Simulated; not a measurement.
TiO₂: a faulty run and its cure

Intended: TiO₂, PBE, plane waves and PAW. The input:

```yaml
crystal:
  lattice:
    - [2.706034, -2.706655, 0.0]
    - [2.706034, 2.706655, 0.0]
    - [-2.633531, 0.0, 4.796637]
  atoms:
    - { symbol: Ti, position: [0.13411, 0.86589, 0.25] }
    - { symbol: Ti, position: [0.86589, 0.13411, 0.75] }
    - { symbol: O, position: [0.331221, 0.088755, 0.667149] }
    - { symbol: O, position: [0.668779, 0.911245, 0.332851] }
    - { symbol: O, position: [0.911245, 0.668779, 0.832851] }
    - { symbol: O, position: [0.088755, 0.331221, 0.167149] }
basis:
  ecutwfc: 90
kpoints:
  mp_grid: { grid: [8, 8, 6] }
hamiltonian:
  xc: pbe
scf:
  occupations: { method: gaussian, width: 0.02 }
  max_iter: 82
output:
  forces: true
  stress: true
  eigenvalues: true
```

Command:

```bash
dft run input.yaml --threads 1 --pin off --max-ram 2560MiB --backend cpu --events-out ev --progress --plain --runs-dir out
```

From the log (HF is the Harris–Foulkes energy, dr2 the density residual in eV):

```text
Warning: basis.ecutwfc = 90 eV is below the records' recommended 420 eV, and the density's cutoff is lower with it unless basis.ecutrho_ratio is high enough to keep the records' density cutoff: compare with a run at a higher cutoff
Pseudopotential: Ti, paw, valence charge 12, recommended cutoff 420 eV (normal)
Pseudopotential: O, paw, valence charge 6, recommended cutoff 420 eV (normal)
Crystal: 6 atoms, lattice volume = 70.264 Å³
Basis set: ecut = 90 eV, 127 PW (Γ), exchange–correlation on 24×24×36 points (8 copies of the dense FFT grid, shifted against one another)
Bands: 30, of which v1, the nominal top of the filled ones, is band 24 counted from 1 (23 counted from 0)
Symmetry: 4 space group operations
Space group: C2/c (ITA 15), of the structure as read, at distance tolerance 4.1e-5 Å
k-points: 114 of 384
Initial density: superposition of atomic densities, corrected by the library's trained network
SCF iter   1: HF=-6958.950247 eV  Δρ=6.83e-1  dr2=1.98e2
SCF iter   2: HF=-6865.022930 eV  Δρ=3.72e-1  dr2=5.72e1
SCF iter   3: HF=-6824.502484 eV  Δρ=3.13e-2  dr2=6.92e-1
automatic band count: iteration 3 solves 29 bands in place of 30: the levels show a gap, and the empty bands left out lie too high to hold charge; the band table lists the bands solved (type scf.n_extra_bands for more)
SCF iter   4: HF=-6824.207391 eV  Δρ=5.63e-3  dr2=1.44e-2
   ...
automatic band count: iteration 5 solves 28 bands in place of 29: the levels show a gap, and the empty bands left out lie too high to hold charge; the band table lists the bands solved (type scf.n_extra_bands for more)
SCF iter  10: HF=-6824.200941 eV  Δρ=4.12e-5  dr2=1.24e-6
SCF iter  11: HF=-6824.200940 eV  Δρ=1.64e-5  dr2=1.95e-7
SCF iter  12: F=-6824.200940 eV  HF=-6824.200940 eV  Δρ=1.71e-6  dr2=2.09e-9
SCF 1 converged in 12 iterations: F = -6824.200940 eV  dr2 = 2.09e-9
SCF converged after 12 iterations
Free energy (F): -6824.200940 eV
E sigma→0 (E₀):  -6824.200940 eV
Fermi energy:    12.750632 eV
--- Forces (eV/Å), atoms counted from 1 ---
  atom   1  Ti     0.00000000    -1.56692964     0.00000000
  atom   2  Ti     0.00000000     1.56692964     0.00000000
  atom   3  O      1.07174056    -1.12240421    -1.77571954
  atom   4  O     -1.07174056     1.12240421     1.77571954
  atom   5  O     -1.07174056    -1.12240421     1.77571954
  atom   6  O      1.07174056     1.12240421    -1.77571954
--- Stress (GPa, compression-positive) ---
     -106.794424       0.000000      -6.534661
        0.000000     -98.703055       0.000000
       -6.534662       0.000000    -125.728509
  P = ⅓ Tr σ = -110.4087 GPa (-1104.087 kbar)
```

Task: The run converged, but its numbers aren't those of the intended crystal and state. Why?

Result: The fault is a cutoff far under the potentials' need. The plane waves can't represent the pseudo-wavefunctions. The cure is the recommended cutoff.

Fix (which also takes the iteration limit of the reference run):

```diff
 basis:
-  ecutwfc: 90
+  ecutwfc: 420
 scf:
-  max_iter: 82
```

Result of the mended run: a pressure of -1.66 GPa, a largest force of 0.128 eV/Å, a gap on the mesh of 2.07 eV. The faulty run's energy lay 75.55 eV per atom higher.

The mended run took 37 s on 1 thread of Intel(R) Xeon(R) Processor @ 2.50GHz (Skylake/Cascade Lake), on a shared host, peak memory 0.47 GiB.